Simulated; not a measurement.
Runs of the program on MgTl. It takes space group Pm-3m (No. 221, cubic). The conventional cell has a = 3.628 Å, b = 3.628 Å, c = 3.628 Å, α = 90.00°, β = 90.00°, γ = 90.00°. Tl (site symmetry m-3m) has 8 Mg at 3.14 Å as nearest neighbours. Mg (site symmetry m-3m) is surrounded by 8 Tl at 3.14 Å.

```tsv
potentials or basis	cutoff (eV)	V0 of scaled cells (Å³/atom)	B0 (GPa)
JTH PAW	1800	23.35	44
PseudoDojo stringent	1197	(b)	44
PseudoDojo standard	1143	23.39	44
built-in PAW earlier set	620	(a)	44
built-in PAW	420	23.36	44
```

Alike in all rows: task equation of state; level PBEsol; no spin polarisation; cell as given; k mesh 7 × 7 × 7; smearing fermi-dirac 0.05 eV.

Fill in the values left out.

(a) 23.37; (b) 23.38.

Time and hardware: 5 timed runs behind this (PBEsol equation of state) took 5.7 to 25 s of wall time each (median 9.8 s), on 2 threads of Intel Xeon Platinum 8259CL (Skylake/Cascade Lake). Shared hosts; development build.
